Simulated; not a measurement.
A run of the program is set up as follows.

Contents of input.yaml:

```yaml
crystal:
  lattice:
    - [1.4720562901, 0.8498920953, 6.0193976397]
    - [-1.4720562901, 0.8498920953, 6.0193976397]
    - [0.0, -1.6997841907, 6.0193976397]
  atoms:
    - { symbol: Pd, position: [0.0, 0.0, 0.0] }
    - { symbol: Cr, position: [0.5, 0.5, 0.5], spin: 3.0 }
    - { symbol: O, position: [0.11132591, 0.11132591, 0.11132591] }
    - { symbol: O, position: [0.88867409, 0.88867409, 0.88867409] }
hamiltonian:
  xc: pbe
  pseudopotentials: { kind: paw }
magnetization:
  spin_polarized: true
kpoints:
  mp_grid: { grid: [10, 10, 10] }
scf:
  occupations: { method: gaussian, width: 0.026 }
output:
  forces: true
  stress: true
  eigenvalues: true
  write_density: true
  write_potential: true
  elf: true
  volumetric_format: npy
```

Potentials or basis: built-in PAW.

The run is started by

```console
$ dft run input.yaml --threads 2 --pin off --max-ram 5632MiB --backend cpu --events-out ev --progress --plain --runs-dir out
```

Problem. What does it give for the net moment?

Solution. 2.80 μB per cell.

Problem. What does it give for the pressure?

Solution. 3.7 GPa.

Stress tensor (GPa, compression positive):
```
3.46 0.00 0.00
0.00 3.46 0.00
0.00 0.00 4.06
```

Caveat: the pressure holds a Pulay correction of +0.6 GPa for the finite cutoff; a cell with one magnetic atom can't hold antiferromagnetic order, which such compounds often take; semilocal functionals often make such compounds metallic where correlation or magnetic order opens a gap, which also shifts bond lengths.

The PBE single point behind this (4 atoms in its input) took 12 s of wall time on 2 threads of Intel Xeon Platinum 8488C (Sapphire Rapids), with a peak memory of 0.54 GiB. The host was shared, so the time is rough. The program was a development build.
